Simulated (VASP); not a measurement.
# ErN (Fm-3m) in VASP: further runs, part 2 of 2

VASP 6.6.1.

**3. Single point, PBE, collinear spin, ferromagnetic start**

run.py reads:

```python
from ase.calculators.vasp import Vasp
from ase.dft.bandgap import bandgap
from ase.io import read

atoms = read('POSCAR')
atoms.set_initial_magnetic_moments([3.0, 0.0])
calc = Vasp(
    directory='calc',
    xc='lda',
    pp='PBE',
    setups='materialsproject',
    prec='Accurate',
    encut=520,
    ediff=1e-07,
    ismear=0,
    sigma=0.02,
    lreal=False,
    lasph=True,
    nelm=150,
    algo='Normal',
    isif=2,
    lwave=False,
    lcharg=False,
    ispin=2,
    lorbit=11,
    lmaxmix=6,
    kpts=[9, 9, 9],
    gamma=True,
)
atoms.calc = calc

print('energy (eV):', atoms.get_potential_energy())
print('free energy (eV):', atoms.get_potential_energy(force_consistent=True))
print('forces (eV/A):')
print(atoms.get_forces())
print('stress (eV/A^3, Voigt):', atoms.get_stress())
print('Fermi level (eV):', calc.get_fermi_level())
print('moment (muB):', atoms.get_magnetic_moment())
print('site moments (muB):', atoms.get_magnetic_moments())
gap, top, bottom = bandgap(calc)
print('band gap (eV):', gap, 'from (spin, k, band)', top, 'to', bottom)
```

POSCAR reads:

```
ErN
1.0
    0.0000000000      2.4240500000      2.4240500000
    2.4240500000      0.0000000000      2.4240500000
    2.4240500000      2.4240500000      0.0000000000
Er N
1 1
Direct
    0.0000000000      0.0000000000      0.0000000000
    0.5000000000      0.5000000000      0.5000000000
```

Potentials or basis: VASP PAW PBE potentials, release 64 (Er_3, N), 4f in core.

Started as:

```console
> python run.py
```

Output:

```text
<dir> UserWarning: XC is set to LDA, but PP is set to PBE.
 Please check that this is really what you intended!

  warnings.warn("XC is set to LDA, but PP is set to "
energy (eV): -16.40106849
free energy (eV): -16.40106849
forces (eV/A):
[[ 0.  0.  0.]
 [-0. -0. -0.]]
stress (eV/A^3, Voigt): [ 0.00253445  0.00253445  0.00253445 -0.          0.         -0.        ]
Fermi level (eV): 3.99738026
moment (muB): -9.69e-05
site moments (muB): [-0.  0.]
band gap (eV): 0.1918000000000002 from (spin, k, band) (np.int64(1), np.int64(0), np.int64(6)) to (np.int64(0), np.int64(23), np.int64(7))
```

OUTCAR:

```text
ENCUT = 520.000000
   EDIFF = 1.00e-07
   PREC = Accurate
   ISIF = 2
   ISMEAR = 0
   ISPIN = 2
   LORBIT = 11
   NELM = 150
   LASPH = .TRUE.
   LREAL = .FALSE.

 ion  position               nearest neighbor table
   1  0.000  0.000  0.000-   2 2.42   2 2.42   2 2.42   2 2.42   2 2.42   2 2.42
   2  0.500  0.500  0.500-   1 2.42   1 2.42   1 2.42   1 2.42   1 2.42   1 2.42

[... 1002 lines left out ...]

 POSITION                                       TOTAL-FORCE (eV/Angst)
 -----------------------------------------------------------------------------------
      0.00000      0.00000      0.00000         0.000000      0.000000      0.000000
      2.42405      2.42405      2.42405        -0.000000     -0.000000     -0.000000
 -----------------------------------------------------------------------------------
    total drift:                                0.000000      0.000000      0.000000

  FREE ENERGIE OF THE ION-ELECTRON SYSTEM (eV)
  ---------------------------------------------------
  free  energy   TOTEN  =       -16.4010684911 eV

  energy  without entropy=      -16.4010684911  energy(sigma->0) =      -16.40106849

 total charge

# of ion       s       p       d       tot
------------------------------------------
    1        0.399   7.072   1.349   8.820
    2        1.241   2.423   0.000   3.664
--------------------------------------------------
tot          1.640   9.496   1.349  12.484

 magnetization (x)

# of ion       s       p       d       tot
------------------------------------------
    1       -0.000  -0.000  -0.000  -0.000
    2        0.000   0.000   0.000   0.000
--------------------------------------------------
tot          0.000   0.000  -0.000   0.000
```

INCAR:

```text
ENCUT = 520.000000
SIGMA = 0.020000
EDIFF = 1.00e-07
ALGO = Normal
PREC = Accurate
ISIF = 2
ISMEAR = 0
ISPIN = 2
LMAXMIX = 6
LORBIT = 11
NELM = 150
LASPH = .TRUE.
LCHARG = .FALSE.
LWAVE = .FALSE.
LREAL = .FALSE.
MAGMOM = 1*3.0000 1*0.0000
```

It took 27 s on 1 thread of Intel Xeon Platinum 8488C (Sapphire Rapids), shared host; peak memory 0.19 GiB.

Results:

* Free energy: -16.4011 eV
* Pressure: -0.4 GPa
* Band gap on the k mesh: 0.19 eV, indirect (least direct gap 0.64 eV)
* Net moment: 0.00 μB per cell
* Valence electrons inside the program's atomic spheres: Er 8.82; N 3.66

Caveat: ASE's xc='lda' writes no GGA tag, so the PBE potentials set the functional and the run is PBE; the magnetic or orbital state may not be the lowest; spin-orbit coupling is left out, which moves the levels of the heavy elements; an odd mesh through Γ misses points on the zone boundary, where band edges often lie; the 4f electrons are frozen in the core as for a trivalent ion, so they carry no moment and show no levels.

**4. Single point, revPBE+D3, collinear spin, ferromagnetic start**

Edit run.py of step 3 so:

```diff
@@ -2,5 +2,12 @@
 from ase.dft.bandgap import bandgap
-from ase.io import read
+from ase.spacegroup import crystal
 
-atoms = read('POSCAR')
+atoms = crystal(
+    ['Er', 'N'],
+    basis=[[0.0, 0.0, 0.0], [0.5, 0.0, 0.0]],
+    spacegroup=225,
+    setting=1,
+    cellpar=[4.8481, 4.8481, 4.8481, 90.0, 90.0, 90.0],
+    primitive_cell=True,
+)
 atoms.set_initial_magnetic_moments([3.0, 0.0])
@@ -8,13 +15,13 @@
     directory='calc',
-    xc='lda',
+    xc='revpbe',
     pp='PBE',
-    setups='materialsproject',
+    setups={'base': 'minimal', 'Er': '_3'},
     prec='Accurate',
-    encut=520,
+    encut=600,
     ediff=1e-07,
-    ismear=0,
-    sigma=0.02,
+    ismear=-5,
+    sigma=0.05,
     lreal=False,
     lasph=True,
-    nelm=150,
+    nelm=100,
     algo='Normal',
@@ -26,2 +33,3 @@
     lmaxmix=6,
+    ivdw=11,
     kpts=[9, 9, 9],
```

Started as:

```console
> python run.py
```

Run time: 42 s. Hardware: 1 thread of Intel Xeon Platinum 8488C (Sapphire Rapids), shared host; peak memory 0.21 GiB.

It converged, with:

| Item | Value |
| --- | --- |
| Free energy | -16.5012 eV |
| Pressure | -4.7 GPa |
| Band gap on the k mesh | 0.23 eV, indirect (least direct gap 0.69 eV) |
| Net moment | 0.00 μB per cell |
| Valence electrons inside the program's atomic spheres | Er 8.80; N 3.66 |
| Dispersion energy per atom | -0.412 eV |

Levels at points of the mesh, in eV from the valence-band top:
Spin up:
```tsv
k point	band 4	band 5	band 6	band 7	band 8	band 9	band 10	band 11
(0.00, 0.00, 0.00)	-13.37	0.00	0.00	0.00	3.34	3.34	3.34	3.72
```
Spin down:
| k point | band 4 | band 5 | band 6 | band 7 | band 8 | band 9 | band 10 | band 11 |
| --- | --- | --- | --- | --- | --- | --- | --- | --- |
| (0.00, 0.00, 0.00) | -13.37 | 0.00 | 0.00 | 0.00 | 3.34 | 3.34 | 3.34 | 3.72 |

Caveat: the magnetic or orbital state may not be the lowest; the PAW data sets were made with another functional, which shifts forces and pressure a little; spin-orbit coupling is left out, which moves the levels of the heavy elements; an odd mesh through Γ misses points on the zone boundary, where band edges often lie; the 4f electrons are frozen in the core as for a trivalent ion, so they carry no moment and show no levels.

**5. The runs side by side**

```csv
level,cutoff (eV),smearing,gap on the mesh (eV),pressure (GPa),moment (μB)
LDA,520,gaussian 0.02 eV,0.06,-10.2,0.00
PBE,520,gaussian 0.02 eV,0.19,-0.4,0.00
revPBE+D3,600,tetrahedron,0.23,-4.7,0.00
```

Alike in all rows: task single point; potentials or basis VASP PAW PBE potentials, release 64 (Er_3, N), 4f in core; spin collinear, ferromagnetic start; cell as given; k mesh 9 × 9 × 9.

On the cell as given the gap runs from 0.06 eV (LDA) to 0.23 eV (revPBE+D3). The pressure there spans -10.2 GPa (LDA) to -0.4 GPa (PBE); a positive pressure means that this level wants a larger cell, a negative one a smaller.

Caveats: the magnetic or orbital state may not be the lowest; spin-orbit coupling is left out, which moves the levels of the heavy elements; an odd mesh through Γ misses points on the zone boundary, where band edges often lie; the 4f electrons are frozen in the core as for a trivalent ion, so they carry no moment and show no levels; the PAW data sets were made with another functional, which shifts forces and pressure a little (some runs); ASE's xc='lda' writes no GGA tag, so the PBE potentials set the functional and the run is PBE (some runs).

Total energies depend on the potentials used, so only differences within one code and one set of settings carry meaning.
